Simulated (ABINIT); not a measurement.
Set up this calculation in ABINIT 10.8.3 (patched build), as the native input.

```
Task                                            : single point
Functional                                      : PBE
Potentials or basis                             : JTH PAW PBE v2.0
Cutoff                                          : 463 eV
k mesh                                          : 4 × 4 × 4
Occupations                                     : fermi-dirac, width 0.05 eV
Spin                                            : no spin polarisation
Fine-grid cutoff                                : 925.187 eV
Exchange and correlation inside the PAW spheres : full angular mesh (pawxcdev 0, this build's default; the released program takes 1)
```

The system is InBi.

```xyz
4
Lattice="4.9589 0.0000 0.0000 0.0000 4.9589 0.0000 0.0000 0.0000 4.8396" Properties=species:S:1:pos:R:3 pbc="T T T"
Bi    2.4794    0.0000    2.9434
Bi    0.0000    2.4794    1.8962
In    2.4794    2.4794    0.0000
In    0.0000    0.0000    0.0000
```

The input as run:

run.abi

```
pp_dirpath "./"
pseudos "Bi.GGA_PBE-JTH.xml, In.GGA_PBE-JTH.xml"

acell 3*1.0 Angstrom
rprim
     4.9589000000     0.0000000000     0.0000000000
     0.0000000000     4.9589000000     0.0000000000
     0.0000000000     0.0000000000     4.8396000000
ntypat 2
znucl 83 49
natom 4
typat 1 1 2 2
xred
     0.5000000000     0.0000000000     0.6082000000
     0.0000000000     0.5000000000     0.3918000000
     0.5000000000     0.5000000000     0.0000000000
     0.0000000000     0.0000000000     0.0000000000

ecut 462.593566 eV
pawecutdg 34.0

kptopt 1
ngkpt 4 4 4
nshiftk 1
shiftk 0.0 0.0 0.0

ixc 11

nband 34
occopt 3
tsmear 0.00183747

nstep 100
tolvrs 1.0e-9

iomode 3
prtwf 0
prteig 0
prtebands 0
enunit 2
prtden 1
prtvha 1
prtvclmb 1
prtpot 1
```

Potentials or basis: JTH PAW PBE v2.0.

Command:

```console
$ abinit run.abi > log 2>&1
```

It gave:

- Largest force: 0.160 eV/Å
- Band gap on the k mesh: none (metal or under the smearing width)
- Valence electrons inside the program's atomic spheres: Bi 12.16; In 11.12

Caveat: spin-orbit coupling is left out, which moves the levels of the heavy elements.

Run time: 34 s on 1 thread of AMD EPYC 9R45 96-Core Processor (Zen 5) (shared host), peak memory 0.17 GiB.
